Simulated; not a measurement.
Review of an SCF result for FeAgS2

The cell (8 atoms) is FeAgS2 as a measured crystal structure (space group I-42d). Sizeable forces remain on the atoms, so the positions aren't those of the computed minimum. Source: COD entry 9004979; it may be a high-temperature, high-pressure or metastable form.

Theory: DFT, PBE, PAW, plane waves, scalar-relativistic (development build ahead of 0.2.0).

```yaml
crystal:
  lattice:
    - [-2.71855, 2.71855, 5.42395]
    - [2.71855, -2.71855, 5.42395]
    - [2.71855, 2.71855, -5.42395]
  atoms:
    - { symbol: Ag, position: [0.0, 0.0, 0.0] }
    - { symbol: Ag, position: [0.75, 0.25, 0.5] }
    - { symbol: Fe, position: [0.5, 0.5, 0.0], spin: 4.0 }
    - { symbol: Fe, position: [0.25, 0.75, 0.5] }
    - { symbol: S, position: [0.375, 0.4107, 0.5357] }
    - { symbol: S, position: [0.5893, 0.125, 0.9643] }
    - { symbol: S, position: [0.875, 0.8393, 0.4643] }
    - { symbol: S, position: [0.1607, 0.625, 0.0357] }
magnetization:
  spin_polarized: true
hamiltonian:
  xc: pbe
  pseudopotentials: { kind: paw }
basis:
  ecutwfc: 420
kpoints:
  mp_grid: { grid: [4, 4, 5] }
scf:
  occupations: { method: gaussian, width: 0.1 }
  lower_state_search: "off"
output:
  forces: true
  stress: true
```

Time: 60 s on 2 threads of Arm Neoverse V2 (shared host), peak memory 0.8 GiB.

The end of the output:

```
SCF converged after 23 iterations
Magnetization: -0.0000 μB (47.0000 up, 47.0000 down)
Absolute magnetization: 6.9450 μB (∫|ρ↑−ρ↓|, with the PAW one-centre terms)
Spin contamination: 3.7498 ħ² per cell (⟨S²⟩ above its minimum at these occupations)
Per-site moments (μB) at R_I (Å): [(-0.0026, 1.0187), (0.0026, 1.0187), (3.0074, 0.9264), (-3.0074, 0.9264), (4.5963e-5, 0.9264), (-4.8270e-5, 0.9264), (5.3057e-5, 0.9264), (-4.1133e-5, 0.9264)]
Free energy (F): -27752.475389 eV
Harris-Foulkes:  -27752.475389 eV  (|F-HF|=2.61e-8)
Internal energy: -27752.473282 eV  (E = F + TS)
E sigma→0 (E₀):  -27752.474336 eV
Entropy (-TS):   -0.002107 eV (-0.263 meV/atom)
Fermi energy:    8.623677 eV
--- Forces (eV/Å), atoms counted from 1 ---
  atom   1  Ag    -0.00020314     0.00018828     0.00010139
  atom   2  Ag     0.00018812    -0.00020319     0.00010153
  atom   3  Fe     0.00053702     0.00055252    -0.00018327
  atom   4  Fe     0.00055282     0.00053702    -0.00018270
  atom   5  S      0.55530650     0.00004786    -0.00011992
  atom   6  S     -0.00081835    -0.55558666     0.00020129
  atom   7  S     -0.55558677    -0.00084224     0.00010427
  atom   8  S      0.00002403     0.55530645    -0.00002238
--- Stress (GPa, compression-positive) ---
        2.461920       0.004359      -0.001972
        0.004360       2.461919      -0.001971
       -0.001972      -0.001971       0.842258
  P = ⅓ Tr σ = 1.9220 GPa (19.220 kbar)
```

The mesh has less symmetry than the lattice, which lowers the symmetry of the run.

Site moments are taken inside atomic spheres and don't add up to the total.

**Question.** The run converged. Is this the lowest state of the cell, and if not, what lies lower and how is it reached?

**Answer.** None of the other runs went lower. It is the lowest of 3 states reached by 12 converged runs, and the next lies 115 meV/atom higher (ferromagnetic, site moments Fe3 2.71, Fe4 2.71 μB, total 6.69 μB per cell, no gap on the k-mesh). That doesn't prove a ground state. Only collinear orders within this cell were tried; the true ground state may need a larger cell.
